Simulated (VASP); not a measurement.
# WS2 in VASP: settings compared, part 2 of 2

VASP 6.6.1. Earlier steps stand in the parts before.

### Step 4. Single point, PBE, spin-orbit coupling, no magnetisation

INCAR reads:

```
ALGO = Normal ; DIPOL = 0.5 0.5 0.500
EDIFF = 1E-7 ; ENCUT = 520
GGA = PE ; GGA_COMPAT = False
IDIPOL = 3 ; ISIF = 2
ISMEAR = 0 ; LASPH = True
LCHARG = False ; LDIPOL = True
LMAXMIX = 4 ; LORBIT = 11
LREAL = False ; LSORBIT = True
LVACPOTAV = True ; LVHAR = True
LWAVE = False ; MAGMOM = 0 0 0 0 0 0 0 0 0 0 0 0 0 0 0 0 0 0 0 0 0 0 0 0 0 0 0 0 0 0 0 0 0 0 0 0
NELM = 60 ; PREC = Accurate
SIGMA = 0.05
```

KPOINTS reads:

```
k-points
0
Gamma
  12 12 1
```

POSCAR reads:

```
WS2                                     
1.0
    3.1800000000      0.0000000000      0.0000000000
   -1.5900000000      2.7539607840      0.0000000000
    0.0000000000      0.0000000000     39.8750000000
  S               W             
     8     4
Direct
     0.3333333332999970    0.6666666666000012    0.2322110391662722
     0.3333333332999970    0.6666666666000012    0.3108332059620683
     0.6666666667000030    0.3333333333999988    0.3845314353362708
     0.6666666667000030    0.3333333333999988    0.4630806634821011
     0.3333333332999970    0.6666666666000012    0.5369193365178989
     0.3333333332999970    0.6666666666000012    0.6154685646637290
     0.6666666667000030    0.3333333333999988    0.6891667940379319
     0.6666666667000030    0.3333333333999988    0.7677889608337278
     0.6666666667000030    0.3333333333999988    0.2715485996092115
     0.3333333332999970    0.6666666666000012    0.4238065212885967
     0.6666666667000030    0.3333333333999988    0.5761934787114037
     0.3333333332999970    0.6666666666000012    0.7284514003907883
```

Potentials or basis: VASP PAW PBE potentials, release 64 (S, W_sv).

Launch:

```
cat potpaw_PBE.64/S/POTCAR potpaw_PBE.64/W_sv/POTCAR > POTCAR
mpirun -np 1 vasp_ncl > vasp.out
```

OUTCAR:

```text
EDIFF = 1E-7
   ENCUT = 520
   GGA = PE
   ISIF = 2
   ISMEAR = 0
   LASPH = True
   LORBIT = 11
   LREAL = False
   LSORBIT = True
   NELM = 60
   PREC = Accurate

 ion  position               nearest neighbor table
   1  0.333  0.667  0.232-   9 2.41   9 2.41   9 2.41
   2  0.333  0.667  0.311-   9 2.41   9 2.41   9 2.41
   3  0.667  0.333  0.385-  10 2.41  10 2.41  10 2.41
   4  0.667  0.333  0.463-  10 2.41  10 2.41  10 2.41
   5  0.333  0.667  0.537-  11 2.41  11 2.41  11 2.41
   6  0.333  0.667  0.615-  11 2.41  11 2.41  11 2.41
   7  0.667  0.333  0.689-  12 2.41  12 2.41  12 2.41
   8  0.667  0.333  0.768-  12 2.41  12 2.41  12 2.41
   9  0.667  0.333  0.272-   2 2.41   2 2.41   2 2.41   1 2.41   1 2.41   1 2.41
  10  0.333  0.667  0.424-   4 2.41   4 2.41   4 2.41   3 2.41   3 2.41   3 2.41
  11  0.667  0.333  0.576-   5 2.41   5 2.41   5 2.41   6 2.41   6 2.41   6 2.41
  12  0.333  0.667  0.728-   7 2.41   7 2.41   7 2.41   8 2.41   8 2.41   8 2.41

  LATTYP: Found a hexagonal cell.
 ALAT       =     3.1800000000
 C/A-ratio  =    12.5393081761

  Lattice vectors:

[... 2768 lines left out ...]
     0.0000000     0.0000000     0.0000000     0.0000000     0.0000000     0.0000000     0.0000000

 total charge

# of ion       s       p       d       tot
------------------------------------------
    1        1.358   2.362   0.000   3.720
    2        1.360   2.362   0.000   3.722
    3        1.360   2.361   0.000   3.722
    4        1.360   2.361   0.000   3.722
    5        1.360   2.361   0.000   3.722
    6        1.360   2.361   0.000   3.722
    7        1.360   2.362   0.000   3.722
    8        1.358   2.362   0.000   3.720
    9        2.319   6.328   3.377  12.024
   10        2.319   6.328   3.380  12.028
   11        2.319   6.328   3.380  12.028
   12        2.319   6.328   3.377  12.024
--------------------------------------------------
tot         20.155  44.205  13.514  77.874

 magnetization (x)

# of ion       s       p       d       tot
------------------------------------------
    1        0.000   0.000   0.000   0.000
    2       -0.000   0.000   0.000  -0.000
    3        0.000   0.000   0.000   0.000
    4       -0.000   0.000   0.000   0.000
    5       -0.000   0.000   0.000   0.000
    6        0.000   0.000   0.000   0.000
    7       -0.000   0.000   0.000  -0.000
    8       -0.000   0.000   0.000   0.000
    9       -0.000   0.000   0.000   0.000
   10       -0.000   0.000   0.000  -0.000
   11        0.000   0.000   0.000   0.000
   12        0.000   0.000   0.000   0.000
--------------------------------------------------
tot         -0.000   0.000   0.000   0.000

 magnetization (y)

# of ion       s       p       d       tot
------------------------------------------
    1       -0.000   0.000   0.000   0.000
    2       -0.000   0.000   0.000   0.000
    3       -0.000  -0.000   0.000  -0.000
    4        0.000   0.000   0.000   0.000
    5        0.000   0.000   0.000   0.000
    6        0.000  -0.000   0.000  -0.000
    7       -0.000  -0.000   0.000  -0.000
    8        0.000   0.000   0.000   0.000
    9        0.000   0.000   0.000   0.000
   10       -0.000  -0.000  -0.000  -0.000
   11        0.000  -0.000  -0.000  -0.000
   12        0.000   0.000   0.000   0.000
--------------------------------------------------
tot         -0.000   0.000   0.000  -0.000

 magnetization (z)

# of ion       s       p       d       tot
------------------------------------------
    1        0.000   0.000   0.000   0.000
    2        0.000   0.000   0.000   0.000
    3        0.000   0.000   0.000   0.000
    4        0.000   0.000   0.000   0.000
    5        0.000   0.000   0.000   0.000
    6        0.000   0.000   0.000   0.000
    7        0.000   0.000   0.000   0.000
    8        0.000   0.000   0.000   0.000
    9        0.000   0.000   0.000   0.000
   10        0.000   0.000   0.000   0.000
   11        0.000   0.000   0.000   0.000
   12        0.000   0.000   0.000   0.000
--------------------------------------------------
tot          0.000   0.000   0.000   0.000
```

OSZICAR:

```text
N       E                     dE             d eps       ncg     rms          rms(c)
DAV:   1     0.112438320839E+04    0.11244E+04   -0.55509E+04  5424   0.155E+03
DAV:   2    -0.101093001827E+02   -0.11345E+04   -0.11049E+04  5572   0.417E+02
DAV:   3    -0.985233954409E+02   -0.88414E+02   -0.86769E+02  5536   0.111E+02
[... 23 lines left out ...]
DAV:  27    -0.975338524273E+02   -0.64309E-06   -0.10538E-08  3160   0.168E-04    0.129E-04
DAV:  28    -0.975338528404E+02   -0.41314E-06   -0.41979E-09  3080   0.114E-04    0.791E-05
DAV:  29    -0.975338534093E+02   -0.56888E-06   -0.13519E-08  3232   0.135E-04    0.111E-04
DAV:  30    -0.975338535725E+02   -0.16319E-06   -0.18931E-09  3008   0.829E-05    0.848E-05
DAV:  31    -0.975338536292E+02   -0.56691E-07   -0.78629E-10  2824   0.563E-05
   1 F= -.97533854E+02 E0= -.97533854E+02  d E =-.106555E-14  mag=    -0.0000    -0.0000    -0.0000
```

stdout:

```text
POSCAR found type information on POSCAR S W
 POSCAR found :  2 types and      12 ions
 scaLAPACK will be used
 LDA part: xc-table for (Slater+PW92), standard interpolation
 POSCAR, INCAR and KPOINTS ok, starting setup
 FFT: planning ... GRIDC
 FFT: planning ... GRID_SOFT
 FFT: planning ... GRID
 WAVECAR not read
 entering main loop
 -----------------------------------------------------------------------------
|                                                                             |
|           W    W    AA    RRRRR   N    N  II  N    N   GGGG   !!!           |
|           W    W   A  A   R    R  NN   N  II  NN   N  G    G  !!!           |
|           W    W  A    A  R    R  N N  N  II  N N  N  G       !!!           |
|           W WW W  AAAAAA  RRRRR   N  N N  II  N  N N  G  GGG   !            |
|           WW  WW  A    A  R   R   N   NN  II  N   NN  G    G                |
|           W    W  A    A  R    R  N    N  II  N    N   GGGG   !!!           |
|                                                                             |
|     Did not find any points to average over, which means that no vacuum     |
|     field-free region was found. Please increase the size of  your cell     |
|     in the dimension of the dipole correction to obtain accurate            |
|     workfunction values.                                                    |
|                                                                             |
 -----------------------------------------------------------------------------
```

It took 70 min on 1 thread of Intel Xeon Platinum 8488C (Sapphire Rapids), shared host; peak memory 1.7 GiB.

What came out:

| Quantity | Value |
| --- | --- |
| Free energy | -97.5339 eV |
| Largest force | 0.135 eV/Å |
| Valence electrons inside the program's atomic spheres | S 3.72; W 12.02, 12.03 |
| Work function of the upper face | 4.79 eV |
| Work function of the lower face | 4.79 eV |

Forces in eV/Å, atoms in the order of the input:
```
S    0.000  0.000 -0.135
S    0.000  0.000  0.004
S    0.000  0.000 -0.016
S    0.000  0.000  0.018
S    0.000  0.000 -0.018
S    0.000  0.000  0.016
S    0.000  0.000 -0.004
S    0.000  0.000  0.135
W    0.000  0.000 -0.089
W    0.000  0.000  0.000
W    0.000  0.000  0.000
W    0.000  0.000  0.089
```

### Step 5. Overview

```tsv
task	level	spin	cell	k mesh	gap on the mesh (eV)	largest force (eV/Å)
relaxation of the atoms	PBE+D3(BJ)	off	atoms relaxed	12 × 12 × 1	1.05	-
single point	PBE	off	as given	18 × 18 × 1	1.05	0.11
single point	PBE	SOC, no magnetisation	as given	12 × 12 × 1	-	0.13
```

Alike in all rows: potentials or basis VASP PAW PBE potentials, release 64 (S, W_sv); cutoff (eV) 520; smearing gaussian 0.05 eV.

Caveats: spin-orbit coupling is left out, which moves the levels of the heavy elements (some runs).

Absolute energies hang on the potentials; compare differences alone.
